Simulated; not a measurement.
## AgCl (Chlorargyrite): the effect of functional

AgCl (Chlorargyrite):

```
Ag Cl
1.0
     0.00000    2.69804    2.69804
     2.69804    0.00000    2.69804
     2.69804    2.69804    0.00000
Ag Cl
1 1
Direct
  0.00000 0.00000 0.00000
  0.50000 0.50000 0.50000
```

The cell isn't the ideal one: volume scaled by 0.96.

Alike in all runs:

```yaml
Program: an electronic-structure code
Task: single point
Potentials_or_basis: all-electron LAPW, scalar-relativistic
Cutoff: 223 eV (chosen from the basis error)
Basis_error_allowed: 0.001 eV/atom
k_mesh: 8 × 8 × 8
Occupations: fermi-dirac, width 0.05 eV
Spin: no spin polarisation
```

| functional | gap on the mesh (eV) | pressure (GPa) |
| --- | --- | --- |
| LDA | ? | ? |
| PBEsol | 0.73 | 1.7 |
| r2SCAN | 1.49 | 5.1 |

Question: What does the run with functional LDA give?

Answer: gap on the mesh 0.62 eV; pressure -1.5 GPa.

A k mesh can miss the band edges.

Wall time of the runs with 2 atoms in the input: LDA single point, 9.2 s; PBEsol single point, 14 s; r2SCAN single point, 14 s. They ran on one thread of AMD EPYC 7R43 (Zen 3). This isn't a like-for-like benchmark. The hosts were shared with other jobs. The program was a development build.
